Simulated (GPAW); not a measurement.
Runs of GPAW 26.7.0 on TiP. It takes space group P6_3/mmc (No. 194, hexagonal). The conventional cell has a = 4.234 Å, b = 4.234 Å, c = 4.871 Å, α = 90.00°, β = 90.00°, γ = 120.00°. Ti (site symmetry -6m2) is surrounded by 5 P at 2.44 Å. P (site symmetry -6m2) is surrounded by 5 Ti at 2.44 Å. The cell comes from a database or a generator and needn't be the stable form of this composition.

| level | gap on the mesh (eV) | pressure (GPa) | relaxed volume (Å³/atom) |
| --- | --- | --- | --- |
| PBEsol+D4 | none | -0.1 | 18.09 |
| PBEsol+D3 | none | -0.1 | (b) |
| PBEsol+D3(BJ)+ATM | none | -0.1 | (a) |
| PBEsol+D3(BJ) | none | -0.1 | 17.71 |
| PBEsol | none | -0.1 | 18.32 |

Alike in all rows: task relaxation of cell and atoms; potentials or basis PAW data sets generated in the run's folder for this functional, pw; no spin polarisation; cell relaxed; k mesh 5 × 5 × 4; cutoff (eV) 600; smearing fermi-dirac 0.05 eV.

Task: Fill in the values left out.

Result: (a) 17.81; (b) 17.93.

Caveats: the real-space grid changes only in steps as the cell moves; pairwise dispersion overbinds metals, which lowers pressure and volume (some runs).

A gap of «none» marks a metal or a gap under the smearing width.

Time and hardware: 5 timed runs behind this (inputs of 4 atoms) took 2.2 to 2.4 min of wall time each (median 2.3 min), on one thread of Arm Neoverse V1. For example: PBEsol cell relaxation, 2.2 min; PBEsol+D4 cell relaxation, 2.4 min. The times give a sense of scale, and aren't a controlled comparison. The hosts were shared with other jobs.
